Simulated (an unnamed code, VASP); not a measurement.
One calculation of ZrN, two programs

INCAR

```
  ALGO = Fast
  EDIFF = 1E-6
  ENCUT = 520
  GGA = PE
  ISIF = 2
  ISMEAR = 0
  LASPH = T
  LCHARG = F
  LREAL = F
  LWAVE = F
  NBANDS = 25
  NELM = 100
  PREC = Accurate
  SIGMA = 0.1
```

KPOINTS

```
k-points
0
Gamma
  15 15 8
```

File POSCAR:

```
ZrN
1.0
    3.1927793704      0.0000000000      0.0000000000
   -1.5963896852      2.7650280434      0.0000000000
    0.0000000000      0.0000000000      5.4947942889
Zr N
2 2
Direct
    0.6666666667      0.3333333333      0.7499935638
    0.3333333333      0.6666666667      0.2500064362
    0.0000000000      0.0000000000      0.0000000000
    0.0000000000      0.0000000000      0.5000000000
```

Input for the unnamed code:

```yaml
crystal:
  lattice:
    - [3.1927793704, 0.0, 0.0]
    - [-1.5963896852, 2.7650280434, 0.0]
    - [0.0, 0.0, 5.4947942889]
  atoms:
    - { symbol: Zr, position: [0.6666666667, 0.3333333333, 0.7499935638] }
    - { symbol: Zr, position: [0.3333333333, 0.6666666667, 0.2500064362] }
    - { symbol: "N", position: [0.0, 0.0, 0.0] }
    - { symbol: "N", position: [0.0, 0.0, 0.5] }
basis:
  ecutwfc: 420
kpoints:
  mp_grid: { grid: [15, 15, 8] }
  band_path:
    path:
      - [[0.0, 0.0, 0.0], [0.5, 0.0, 0.0], [0.33333333, 0.33333333, 0.0], [0.0, 0.0, 0.0], [0.0, 0.0, 0.5], [0.5, 0.0, 0.5], [0.33333333, 0.33333333, 0.5], [0.0, 0.0, 0.5]]
      - [[0.5, 0.0, 0.5], [0.5, 0.0, 0.0]]
      - [[0.33333333, 0.33333333, 0.5], [0.33333333, 0.33333333, 0.0]]
    npoints: 14
hamiltonian:
  xc: pbe
scf:
  occupations: { method: gaussian, width: 0.1 }
  n_extra_bands: 10
output:
  forces: true
  stress: true
  eigenvalues: true
  populations: true
  dos: { projected: true, de: 0.02, nscf_kmesh: { grid: [23, 23, 12] } }
  bader: true
  write_density: true
  write_potential: true
  elf: true
  volumetric_format: npy
```

The cell comes from a database or a generator and needn't be the stable form of this composition.

Alike in both runs: task single point; functional PBE; k mesh 15 × 15 × 8; occupations gaussian, width 0.1 eV; no spin polarisation.

|  | VASP | unnamed code |
| --- | --- | --- |
| version | VASP 6.6.1 | unnamed code |
| potentials or method | VASP PAW PBE potentials, release 64 (Zr_sv, N) | scalar-relativistic, plane waves, PAW |
| plane-wave cutoff (eV) | 520 | 420 |
| valence electrons in the cell | 34 | 34 |

VASP gave:

| Property | Result |
| --- | --- |
| gap on the k mesh at the Fermi level (eV) | none |
| pressure (GPa) | 0.2 |

Task: What did the unnamed code give for the same quantities?

Result: gap on the k mesh at the Fermi level (eV): none; pressure (GPa): 0.0.

A gap of «none» marks a metal or a gap that the smearing closes. With one functional, cell and mesh, what is left measures potentials, basis and numerics. The unnamed code warned: «structure_snapped_to_symmetry».
